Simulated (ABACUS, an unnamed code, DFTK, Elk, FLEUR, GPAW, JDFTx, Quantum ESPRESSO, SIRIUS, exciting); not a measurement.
# One calculation of WC, 11 ways

```
W C
1.0
     0.00000    2.19268    2.19268
     2.19268    0.00000    2.19268
     2.19268    2.19268    0.00000
W C
1 1
Direct
  0.00000 0.00000 0.00000
  0.50000 0.50000 0.50000
```

The cell is a database's computed one, not the measured one.

Alike in all runs: task equation of state; functional PBEsol; k mesh 10 × 10 × 10; occupations fermi-dirac, width 0.05 eV; no spin polarisation; no spin-orbit coupling.

| program and potentials | plane-wave cutoff (eV) | notes | equilibrium volume (Å³/atom) | bulk modulus (GPa) |
| --- | --- | --- | --- | --- |
| SIRIUS, all-electron FP-LAPW, apw+lo standard | - | - | 10.25 | 387.9 |
| DFTK, PseudoDojo SR PBEsol 0.4.1 standard (PBEsol) | 1116 | - | 10.27 | 389.4 |
| ABACUS, PseudoDojo NC SR 0.4.1 PBEsol standard, plane waves | 1116 | - | 10.27 | 389.3 |
| SIRIUS, PseudoDojo 0.4.1 PBEsol standard (scalar relativistic) | 1127 | - | 10.27 | 389.4 |
| FLEUR, all-electron, FLAPW | - | - | 10.26 | 388.7 |
| unnamed code, all-electron LAPW, scalar-relativistic | - | - | 10.25 | 388.8 |
| Elk, all-electron APW+lo, large basis | - | - | 10.25 | 388.7 |
| exciting, all-electron LAPW+lo, shipped species files, valence relativity iora* | - | - | 10.26 | 388.5 |
| GPAW, PAW data sets generated for this functional | 800 | - | 10.24 | 390.8 |
| Quantum ESPRESSO, GBRV 1.5 PBEsol | 762 | - | 10.28 | 390.9 |
| JDFTx, PseudoDojo-SR-PBEsol-0.4.1-standard with smoothed tails | 1116 | - | 10.27 | 389.4 |

The equilibrium volume spans 10.24 (GPAW, PAW data sets generated for this functional) to 10.28 Å³/atom (Quantum ESPRESSO, GBRV 1.5 PBEsol), with all-electron results at 10.25 to 10.26. The bulk modulus spans 387.9 (SIRIUS, all-electron FP-LAPW, apw+lo standard) to 390.9 GPa (Quantum ESPRESSO, GBRV 1.5 PBEsol), with all-electron results at 387.9 to 388.8.

Differences between rows come from potentials, basis sets and numerical settings, since the functional is the same but for its coding. Runs on potential files found faulty are left out.

Wall time with 2 atoms in the input: PBEsol equation of state in the unnamed code, 93 s on one thread. The hosts were shared, and the unnamed code was a development build. The version of Quantum ESPRESSO was 7.5.
